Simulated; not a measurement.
Sn2Pt:

```
Pt Sn
1.0
     0.00000    3.21250    3.21250
     3.21250    0.00000    3.21250
     3.21250    3.21250    0.00000
Pt Sn
1 2
Direct
  0.00000 0.00000 0.00000
  0.75000 0.75000 0.75000
  0.25000 0.25000 0.25000
```

- Program: an electronic-structure code
- Task: relaxation of cell and atoms
- Functional: r2SCAN
- Potentials or basis: built-in PAW
- Cutoff: 500 eV (not typed: the program's choice for these potentials)
- k mesh: 7 × 7 × 7
- Occupations: fermi-dirac, width 0.05 eV
- Spin: no spin polarisation

At the start: volume 22.10 Å³/atom.

Problem. How do energy, volume and symmetry change on relaxing?

Solution. It ends after 4 steps and the volume is 22.72 Å³/atom (+2.8 %); space group Fm-3m (No. 225, to 0.05 Å).

Step by step:
```csv
step,energy change (eV),largest force (eV/Å),volume (Å³)
1,0.0000,0.0000,66.31
2,-0.0178,0.0000,68.35
3,-0.0180,0.0000,68.17
4,-0.0183,0.0000,68.17
```

Final structure:
```
Pt Sn
1.0
     0.00000    3.24235    3.24235
     3.24235    0.00000    3.24235
     3.24235    3.24235    0.00000
Pt Sn
1 2
Direct
  0.00000 0.00000 0.00000
  0.75000 0.75000 0.75000
  0.25000 0.25000 0.25000
```

Caveat: the plane-wave basis is chosen anew once the cell has moved, so the energies of steps on either side of that aren't comparable; the PAW data sets come from PBE, with cores solved anew for the run's functional, which leaves a small shift of forces and pressure.

Run time: the r2SCAN cell relaxation behind this (3 atoms in its input) needed 17 s on 2 threads of Arm Neoverse V1, with a peak memory of 0.58 GiB. Launch command: `dft run input.yaml --threads 2 --pin off --max-ram 5632MiB --backend cpu --events-out ev --progress --plain --runs-dir out`. The host was shared, so the time is rough. The program was a development build.
